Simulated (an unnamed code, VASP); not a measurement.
# AlGa35N36 (Al_Ga) in two plane-wave programs

Wanted: the spread between two codes on one cell, functional and k mesh. The cell is taken from a series of runs on this material, whose earlier steps may have relaxed, scaled, displaced or heated it; both programs get it as it stands.

Program: the unnamed code. Level of theory: plane waves, with VASP 6.6.1 beside it; r2SCAN. Results are calculated unless marked as measured.

## 1. Starting point

The cell holds 72 atoms: 35 Ga, 36 N and 1 Al. Cell: a = 9.550 Å, b = 9.550 Å, c = 10.368 Å, α = 90.0°, β = 90.0°, γ = 120.0°. It derives from GaN (GaN (P6_3mc)). Nearest the centre at fractional (0.444, 0.556, 0.500): Al72 at 0.01 Å, N56 at 1.89 Å, N40 at 1.90 Å, N52 at 1.90 Å, N55 at 1.90 Å, Ga20 at 3.16 Å, Ga22 at 3.16 Å, Ga5 at 3.16 Å.

Coordinates:

```cif
data_structure
_symmetry_space_group_name_H-M 'P 1'
_symmetry_Int_Tables_number 1
_cell_length_a 9.5498
_cell_length_b 9.5498
_cell_length_c 10.3677
_cell_angle_alpha 90.000
_cell_angle_beta 90.000
_cell_angle_gamma 120.000
_cell_volume 818.84
loop_
_atom_site_label
_atom_site_type_symbol
_atom_site_fract_x
_atom_site_fract_y
_atom_site_fract_z
_atom_site_occupancy
Ga1 Ga 0.22204 0.11048 0.24991 1
Ga2 Ga 0.11137 0.22249 0.49974 1
Ga3 Ga 0.22206 0.11045 0.74997 1
Ga4 Ga 0.11099 0.22205 0.99993 1
Ga5 Ga 0.22257 0.44407 0.25091 1
Ga6 Ga 0.11152 0.55505 0.49987 1
Ga7 Ga 0.22297 0.44419 0.74891 1
Ga8 Ga 0.11102 0.55491 0.99993 1
Ga9 Ga 0.22208 0.77714 0.24993 1
Ga10 Ga 0.11072 0.88840 0.50001 1
Ga11 Ga 0.22205 0.77712 0.75004 1
Ga12 Ga 0.11077 0.88840 0.99994 1
Ga13 Ga 0.55545 0.11044 0.24989 1
Ga14 Ga 0.44412 0.22239 0.49982 1
Ga15 Ga 0.55535 0.11040 0.75001 1
Ga16 Ga 0.44425 0.22201 0.99997 1
Ga17 Ga 0.55511 0.44404 0.25088 1
Ga18 Ga 0.55505 0.44420 0.74899 1
Ga19 Ga 0.44411 0.55503 0.99991 1
Ga20 Ga 0.55505 0.77648 0.25094 1
Ga21 Ga 0.44413 0.88762 0.49986 1
Ga22 Ga 0.55493 0.77617 0.74887 1
Ga23 Ga 0.44428 0.88817 0.99995 1
Ga24 Ga 0.88873 0.11051 0.24988 1
Ga25 Ga 0.77748 0.22172 0.50013 1
Ga26 Ga 0.88875 0.11038 0.74995 1
Ga27 Ga 0.77744 0.22169 0.99991 1
Ga28 Ga 0.88875 0.44376 0.24989 1
Ga29 Ga 0.77674 0.55500 0.49988 1
Ga30 Ga 0.88878 0.44381 0.75005 1
Ga31 Ga 0.77706 0.55489 0.99996 1
Ga32 Ga 0.88867 0.77714 0.24992 1
Ga33 Ga 0.77667 0.88774 0.49979 1
Ga34 Ga 0.88874 0.77714 0.75002 1
Ga35 Ga 0.77702 0.88817 0.99994 1
N36 N 0.22192 0.11056 0.43827 1
N37 N 0.11113 0.22212 0.18865 1
N38 N 0.22206 0.11066 0.93845 1
N39 N 0.11091 0.22162 0.68813 1
N40 N 0.22758 0.44695 0.43996 1
N41 N 0.11114 0.55481 0.18863 1
N42 N 0.22240 0.44408 0.93753 1
N43 N 0.11092 0.55501 0.68830 1
N44 N 0.22194 0.77727 0.43830 1
N45 N 0.11087 0.88832 0.18836 1
N46 N 0.22202 0.77720 0.93853 1
N47 N 0.11090 0.88832 0.68842 1
N48 N 0.55525 0.11050 0.43843 1
N49 N 0.44447 0.22208 0.18873 1
N50 N 0.55521 0.11050 0.93847 1
N51 N 0.44424 0.22161 0.68820 1
N52 N 0.55262 0.44656 0.44006 1
N53 N 0.44419 0.55491 0.18809 1
N54 N 0.55506 0.44403 0.93759 1
N55 N 0.44430 0.55489 0.68293 1
N56 N 0.55223 0.77154 0.44006 1
N57 N 0.44448 0.88809 0.18868 1
N58 N 0.55506 0.77676 0.93746 1
N59 N 0.44419 0.88830 0.68825 1
N60 N 0.88862 0.11051 0.43836 1
N61 N 0.77757 0.22169 0.18835 1
N62 N 0.88872 0.11049 0.93843 1
N63 N 0.77756 0.22165 0.68849 1
N64 N 0.88868 0.44399 0.43840 1
N65 N 0.77713 0.55476 0.18870 1
N66 N 0.88872 0.44403 0.93853 1
N67 N 0.77770 0.55504 0.68827 1
N68 N 0.88861 0.77720 0.43827 1
N69 N 0.77707 0.88811 0.18866 1
N70 N 0.88852 0.77717 0.93852 1
N71 N 0.77758 0.88825 0.68818 1
Al72 Al 0.44418 0.55487 0.49957 1
```

## 2. VASP: single point, r2SCAN

With cell and atoms fixed, the geometry can't cause a difference; cores, projectors, grids and the points listed under the comparison can.

Lines of VASP's logs that name or quote its potential files are left out.

Input file INCAR:

```
SYSTEM = AlGa35N36
PREC = Accurate
ENCUT = 580
EDIFF = 1E-06
NELM = 120
ISMEAR = -1
SIGMA = 0.01
LREAL = Auto
ALGO = Normal
METAGGA = R2SCAN
LASPH = .TRUE.
NBANDS = 376
LORBIT = 11
LWAVE = .FALSE.
LCHARG = .FALSE.
ISIF = 2
ISYM = 0
GGA_COMPAT = .FALSE.
EFERMI = MIDGAP
LMIXTAU = .TRUE.
KPAR = 4
```

Input file POSCAR:

```
AlGa35N36
1.0
    9.5498176343      0.0000000000      0.0000000000
   -4.7749088171      8.2703846728      0.0000000000
    0.0000000000      0.0000000000     10.3676632292
Ga N Al
35 36 1
Direct
    0.2220420243      0.1104804109      0.2499123710
    0.1113741373      0.2224906643      0.4997386859
    0.2220607708      0.1104547764      0.7499747863
    0.1109875514      0.2220489697      0.9999263909
    0.2225734476      0.4440727411      0.2509083683
    0.1115156234      0.5550471428      0.4998674307
    0.2229683509      0.4441933580      0.7489136051
    0.1110200431      0.5549082166      0.9999250481
    0.2220795102      0.7771388098      0.2499341832
    0.1107189611      0.8884028473      0.5000061081
    0.2220459668      0.7771248932      0.7500433448
    0.1107653189      0.8884035900      0.9999449409
    0.5554494384      0.1104407605      0.2498937180
    0.4441189476      0.2223887656      0.4998236599
    0.5553455653      0.1103997362      0.7500086380
    0.4442508754      0.2220134661      0.9999714160
    0.5551086904      0.4440419099      0.2508823189
    0.5550480475      0.4441983959      0.7489856027
    0.4441140793      0.5550349701      0.9999099219
    0.5550464887      0.7764802515      0.2509351811
    0.4441275897      0.8876186867      0.4998571656
    0.5549323076      0.7761665661      0.7488663183
    0.4442767334      0.8881699079      0.9999479135
    0.8887311587      0.1105077925      0.2498819792
    0.7774783373      0.2217159210      0.5001284507
    0.8887541202      0.1103814962      0.7499456634
    0.7774418427      0.2216851513      0.9999088654
    0.8887546550      0.4437610349      0.2498884727
    0.7767436132      0.5550018227      0.4998848099
    0.8887787685      0.4438103061      0.7500475763
    0.7770647419      0.5548882963      0.9999591484
    0.8886657720      0.7771416518      0.2499198950
    0.7766654319      0.8877434457      0.4997880072
    0.8887375989      0.7771423221      0.7500235683
    0.7770171852      0.8881722615      0.9999370855
    0.2219234228      0.1105581069      0.4382658901
    0.1111280314      0.2221196905      0.1886475461
    0.2220555331      0.1106556306      0.9384508552
    0.1109129789      0.2216165665      0.6881328464
    0.2275777699      0.4469481987      0.4399557481
    0.1111355164      0.5548111027      0.1886334743
    0.2224030126      0.4440802718      0.9375302796
    0.1109160607      0.5550056166      0.6882997339
    0.2219415582      0.7772705105      0.4382976448
    0.1108702417      0.8883161030      0.1883640940
    0.2220211183      0.7771951783      0.9385307764
    0.1108982662      0.8883171535      0.6884208849
    0.5552511828      0.1105027953      0.4384258723
    0.4444682491      0.2220763078      0.1887267461
    0.5552101724      0.1104995788      0.9384662694
    0.4442417162      0.2216065165      0.6882025064
    0.5526224896      0.4465560418      0.4400586297
    0.4441854409      0.5549102328      0.1880884060
    0.5550624681      0.4440298481      0.9375885283
    0.4443025590      0.5548876271      0.6829322611
    0.5522284914      0.7715388406      0.4400554470
    0.4444831138      0.8880895622      0.1886798649
    0.5550560431      0.7767582543      0.9374633614
    0.4441879527      0.8883044647      0.6882538208
    0.8886170598      0.1105069911      0.4383595844
    0.7775712502      0.2216858129      0.1883497284
    0.8887188752      0.1104862654      0.9384346771
    0.7775598521      0.2216507705      0.6884853132
    0.8886756147      0.4439889530      0.4384045897
    0.7771271469      0.5547631726      0.1886955666
    0.8887248994      0.4440335869      0.9385313450
    0.7776994742      0.5550386486      0.6882703139
    0.8886119342      0.7771975755      0.4382747854
    0.7770708970      0.8881105950      0.1886586289
    0.8885150124      0.7771741830      0.9385152399
    0.7775793458      0.8882472281      0.6881811255
    0.4441781444      0.5548713073      0.4995659471
```

Input file KPOINTS:

```
Points of the shifted mesh
8
Reciprocal
 0.2500000000  0.2500000000  0.2500000000 1
 0.2500000000  0.2500000000  0.7500000000 1
 0.2500000000  0.7500000000  0.2500000000 1
 0.2500000000  0.7500000000  0.7500000000 1
 0.7500000000  0.2500000000  0.2500000000 1
 0.7500000000  0.2500000000  0.7500000000 1
 0.7500000000  0.7500000000  0.2500000000 1
 0.7500000000  0.7500000000  0.7500000000 1
```

The projector-augmented-wave data sets are Ga_d, N and Al (PBE family, release 64).

On the command line:

```sh
mpirun -np 8 vasp_std
```

Numbers of over 12 decimals in the logs are rounded to 6 here.

The log of the run:

```text
[banner, memory and clock lines left out]
running    8 mpi-ranks, on    1 nodes
[...]
|                                                                             |
|           W    W    AA    RRRRR   N    N  II  N    N   GGGG   !!!           |
|           W    W   A  A   R    R  NN   N  II  NN   N  G    G  !!!           |
|           W    W  A    A  R    R  N N  N  II  N N  N  G       !!!           |
|           W WW W  AAAAAA  RRRRR   N  N N  II  N  N N  G  GGG   !            |
|           WW  WW  A    A  R   R   N   NN  II  N   NN  G    G                |
|           W    W  A    A  R    R  N    N  II  N    N   GGGG   !!!           |
|                                                                             |
|     For optimal performance we recommend to set                             |
|       NCORE = 2 up to number-of-cores-per-socket                            |
|     NCORE specifies how many cores store one orbital (NPAR=cpu/NCORE).      |
|     This setting can greatly improve the performance of VASP for DFT.       |
[...]
|               ----> ADVICE to this user running VASP <----                  |
|                                                                             |
|     You enforced a specific xc type in the INCAR file but a different       |
|     [... a line on the potential file left out ...]
|     I HOPE YOU KNOW WHAT YOU ARE DOING!                                     |
|                                                                             |

 LDA part: xc-table for (None), standard interpolation
 POSCAR, INCAR and KPOINTS ok, starting setup
[...]
entering main loop
       N       E                     dE             d eps       ncg     rms          rms(c)
DAV:   1     0.128619679713E+05    0.12862E+05   -0.24018E+05  6024   0.346E+03
DAV:   2     0.257839196943E+04   -0.10284E+05   -0.97927E+04  6016   0.100E+03
DAV:   3    -0.445392299336E+03   -0.30238E+04   -0.28304E+04  7128   0.351E+02
DAV:   4    -0.900502879989E+03   -0.45511E+03   -0.44278E+03  6368   0.134E+02
[...]
DAV:  30    -0.786139311673E+03   -0.61308E-05   -0.10943E-06  3496   0.314E-03    0.442E-03
DAV:  31    -0.786139314336E+03   -0.26627E-05   -0.58287E-07  3472   0.211E-03    0.360E-03
DAV:  32    -0.786139314576E+03   -0.23960E-06   -0.21399E-07  3392   0.217E-03
   1 F= -.78613931E+03 E0= -.78613931E+03  d E =0.000000E+00
```

Parts of OUTCAR (step 2):

```text
 POSITION                                       TOTAL-FORCE (eV/Angst)
 -----------------------------------------------------------------------------------
      1.59293      0.91372      2.59101        -0.007139      0.009376      0.015259
      0.00123      1.84008      5.18112         0.031672      0.030920     -0.002234
      1.59323      0.91350      7.77549        -0.007610      0.018929     -0.011837
     -0.00035      1.83643     10.36690         0.017068      0.000798      0.002935
      0.00513      3.67265      2.60133        -0.006670      0.013510      0.024034
     -1.58535      4.59045      5.18246         0.019201     -0.001257     -0.001372
      0.00832      3.67365      7.76448         0.010968      0.021251     -0.018038
     -1.58941      4.58930     10.36689         0.017740     -0.001083      0.005694
     -1.58995      6.42724      2.59123        -0.016071      0.009109      0.011190
     -3.18470      7.34743      5.18389         0.023204     -0.008511     -0.004659
     -1.59020      6.42712      7.77620        -0.008719      0.007200     -0.014015
     -3.18426      7.34744     10.36709         0.017939     -0.010133      0.006201
      4.77710      0.91339      2.59081        -0.016503      0.016045      0.019844
      3.17937      1.83924      5.18200         0.018795      0.011124     -0.003833
[...]
-----------------------------------------------------------------------------------
    total drift:                                0.022682     -0.004201     -0.158032

  FREE ENERGIE OF THE ION-ELECTRON SYSTEM (eV)
  ---------------------------------------------------
  free  energy   TOTEN  =      -786.1393145758 eV

  energy  without entropy=     -786.1393145758  energy(sigma->0) =     -786.13931458

[... 1 further part left out ...]
```

The run ends at a pressure of 0.62 GPa, with forces up to 0.050 eV/Å.

## 3. The unnamed code: single point, r2SCAN

The unnamed code runs on its PAW soft_1 files.

The same cell, functional, mesh and smearing now go to the unnamed code.

Input file input.yaml:

```yaml
crystal:
  checkpoint: "../qm1_M1.relax.run"
  host: checkpoint
basis:
  ecutwfc: 500
  xc_grid: 2
hamiltonian:
  xc: r2scan
  pseudopotentials: { kind: paw, paw: { folder: soft_1 } }
kpoints:
  mp_grid: { grid: [2, 2, 2], shift: [0.5, 0.5, 0.5] }
scf:
  occupations: { method: fermi_dirac, width: 0.01 }
  max_iter: 100
output:
  forces: true
  eigenvalues: true
  charged_corrections: { defect_position: [0.444444, 0.555556, 0.499553] }
checkpoint:
  read: "../qm1_M1.relax.run"
  write: "../qm1_M1.point_neutral.run"
  compress: false
  write_wavefunctions: false
  write_every: 100000
```

On the command line:

```sh
dft run input.yaml --threads 4 --pin off --max-ram 15073MiB --backend cpu --events-out ev --progress --plain --runs-dir out
```

The log of the run:

```text
Warning: checkpoint.read: spin treatment differs: saved collinear, current unpolarized; the saved charge density seeds this run and the saved magnetisation is not carried: this deck is unpolarised; the saved density holds an absolute magnetisation of 1.1e0 μB; saved orbitals and DFT+U occupations are not carried; the saved kinetic-energy density and PAW projector densities are carried summed over spin
checkpoint.read: the saved state was converged at a total charge of -1 e, and this run's is 0 e: a saved density that it takes is scaled to its electron count
crystal.checkpoint: the structure is that of <dir>, a `relax` run, at its step 6: its result, under r2scan at a charge of -1 e; 72 atoms read, 0 with a starting moment; this deck's charge is 0 e; crystal.structure_sha256 for this input is
Engine: dft, aarch64-unknown-linux-gnu
Pseudopotentials: kind: paw
Pseudopotential: Ga, paw, valence charge 13, recommended cutoff 500 eV (meta_gga), soft_1/Ga.paw
Pseudopotential: N, paw, valence charge 5, recommended cutoff 500 eV (meta_gga), soft_1/N.paw
Pseudopotential: Al, paw, valence charge 3, recommended cutoff 500 eV (meta_gga), soft_1/Al.paw
Functional definition: r2SCAN
  parameter k0 = 0.174
  parameter k1 = 0.065
  parameter a1 = 4.9479
  exchange = r2scan_x(k0 = k0, k1 = k1, a1 = a1)
  correlation = r2scan_c
Crystal: 72 atoms, lattice volume = 818.845 Å³
Basis set: ecut = 500 eV, 20899 PW (Γ), exchange–correlation on 144×144×160 points (8 copies of the dense FFT grid, shifted against one another)
Bands: 391, of which v1, the nominal top of the filled ones, is band 319 counted from 1 (318 counted from 0)
Symmetry: 1 space group operations
Space group: P1 (ITA 1), of the structure as read, at distance tolerance 9.4e-5 Å
k-points: 4 of 8 (time reversal used)
Non-local potential: Ga, projectors of the file, l = 0: 2, l = 1: 2, l = 2: 3, l = 3: 1
Non-local potential: N, projectors of the file, l = 0: 2, l = 1: 2, l = 2: 1
Non-local potential: Al, projectors of the file, l = 0: 2, l = 1: 2, l = 2: 1
PAW form: soft (Blöchl's): semilocal exchange-correlation on the pseudo side does not see the compensation charge
PAW frozen core: Ga, regenerated for the run's functional (the file was generated under x = pbe(κ = 0.804, μ = 0.219515), c = pbe(β = 0.066725))
PAW frozen core: N, regenerated for the run's functional (the file was generated under x = pbe(κ = 0.804, μ = 0.219515), c = pbe(β = 0.066725))
PAW frozen core: Al, regenerated for the run's functional (the file was generated under x = pbe(κ = 0.804, μ = 0.219515), c = pbe(β = 0.066725))
PAW one-centre angular grid: Ga, 590 points (default); XC on 160 Gauss nodes
PAW one-centre angular grid: N, 302 points (default); XC on 160 Gauss nodes
PAW one-centre angular grid: Al, 302 points (default); XC on 160 Gauss nodes
Initial density: read from a saved state, or passed on in memory by an earlier SCF of this step, an earlier step, the calling program or the single point that the run made first
Initial wavefunctions: pseudopotential atomic-orbital guess
Functional: x = r2scan, c = r2scan; τ floored in thin density (d = 2e-4 eV/Å³)
iter 1 solved again at ethr=4.28e-5 eV; its pass at ethr=3.10e-3 eV (dr2=2.73e-1 eV) is discarded
SCF iter   1: F=—  HF=-147102.257176 eV  |F-HF|=—  |Δ(HF+E_count)|=         —  Δρ=8.11e-3  dr2=2.80e-1  dr2_τ=2.18e-3  ethr=4.28e-5  ⟨swp⟩=3.0  Hψ=8078  notcnv=0
preconditioner: auto → Resta (q_TF=auto, 2.617 Å⁻¹)  ε∞=4.5  [insulator: Δε(μ)=3.396 eV  Ē_g=17.609 eV  σ=0.010 eV  W_gap=1.00  n_scr=236 (ndim 8)  ℏωp=32.8 eV  f_vac=0.006  D(μ)=0.00/eV (n_scr^D=0)  ε∞_Penn≈4.5]
SCF iter   2: F=—  HF=-147102.149848 eV  |F-HF|=—  |Δ(HF+E_count)|=   1.07e-1  Δρ=2.89e-3  dr2=4.57e-2  dr2_τ=6.30e-4  ethr=4.28e-5  ⟨swp⟩=2.0  Hψ=2984  notcnv=0
SCF iter   3: F=—  HF=-147102.132630 eV  |F-HF|=—  |Δ(HF+E_count)|=   1.72e-2  Δρ=1.02e-3  dr2=8.41e-3  dr2_τ=6.85e-5  ethr=7.17e-6  ⟨swp⟩=2.0  Hψ=2984  notcnv=0
SCF iter   4: F=—  HF=-147102.132163 eV  |F-HF|=—  |Δ(HF+E_count)|=   4.67e-4  Δρ=4.56e-4  dr2=1.05e-3  dr2_τ=2.54e-5  ethr=1.32e-6  ⟨swp⟩=2.0  Hψ=3056  notcnv=0
SCF iter   5: F=—  HF=-147102.133488 eV  |F-HF|=—  |Δ(HF+E_count)|=   1.32e-3  Δρ=2.13e-4  dr2=2.88e-4  dr2_τ=6.46e-5  ethr=1.65e-7  ⟨swp⟩=2.0  Hψ=2840  notcnv=0
SCF iter   6: F=—  HF=-147102.133390 eV  |F-HF|=—  |Δ(HF+E_count)|=   9.74e-5  Δρ=3.25e-5  dr2=6.18e-6  dr2_τ=1.56e-7  ethr=4.52e-8  ⟨swp⟩=3.0  Hψ=2840  notcnv=0
SCF iter   7: F=—  HF=-147102.133900 eV  |F-HF|=—  |Δ(HF+E_count)|=   5.10e-4  Δρ=9.64e-6  dr2=7.98e-7  dr2_τ=9.56e-8  ethr=9.69e-10  ⟨swp⟩=2.0  Hψ=2840  notcnv=0
SCF iter   8: F=—  HF=-147102.133900 eV  |F-HF|=—  |Δ(HF+E_count)|=   8.86e-8  Δρ=3.82e-6  dr2=1.14e-7  dr2_τ=2.06e-8  ethr=1.25e-10  ⟨swp⟩=2.0  Hψ=2764  notcnv=0
[...]
k-point 2: bands = [... 315 lower, 8.7937, 8.9366, 9.1638, 9.2562, 12.6264, 13.9884, 14.1017, 14.1942, ... 68 higher]
  k-point 3: bands = [... 315 lower, 8.7909, 8.9352, 9.1605, 9.2570, 12.6262, 13.9871, 14.0944, 14.1912, ... 68 higher]
```

Wall time 3 min (4 threads of Arm Neoverse V1, shared host); peak memory 7.1 GiB.

In the SCF lines HF is the Harris–Foulkes energy and dr2 the Hartree energy of the density residual, in eV; the loop may stop once dr2 is under the threshold and the program's other checks hold. Hψ counts applications of the Hamiltonian.

## 4. Comparison

Known differences besides the potentials themselves: VASP keeps PBE cores, the unnamed code makes them for the functional; the cutoff is 500 eV in the unnamed code and 580 eV in VASP (PREC = Accurate, projectors in real space). Total energies have different zeros and are not compared.

Both answers:

```
              quantity  unnamed  VASP  difference
gap on the k mesh (eV)   3.369  3.361      +0.009
```

The largest component of a force difference here is 77 meV/Å. A gap on the mesh is an upper bound, since the band edges may lie between its points.

## 5. Summary of results

| Item | Value |
| --- | --- |
| difference in gap on the k mesh (single point, r2SCAN) | 0.0086 eV |
| r.m.s. force difference (single point, r2SCAN) | 11 meV/Å |

The r.m.s. force difference is 11 meV/Å (single point, r2SCAN), within the 12 meV/Å picked in this series as the mark of a large difference. Such differences can come from data sets, numerical settings and the points named under the comparisons, not from the functional's error against experiment.

[Lines on the potential files, build, host, timing and source positions are cut from VASP's logs without a mark.]

[Logs are printed without paths, hosts, clocks, repeated set-up lines and the standing remarks that a program may print on its own settings, such as how far it seeks lower states.]

[Hosts, paths, dates, database ids (printed as entryN), source tags and the programs' standing remarks are cut or masked in the printed files.]

[VASP runs that did not converge can be left out without a line of their own.]
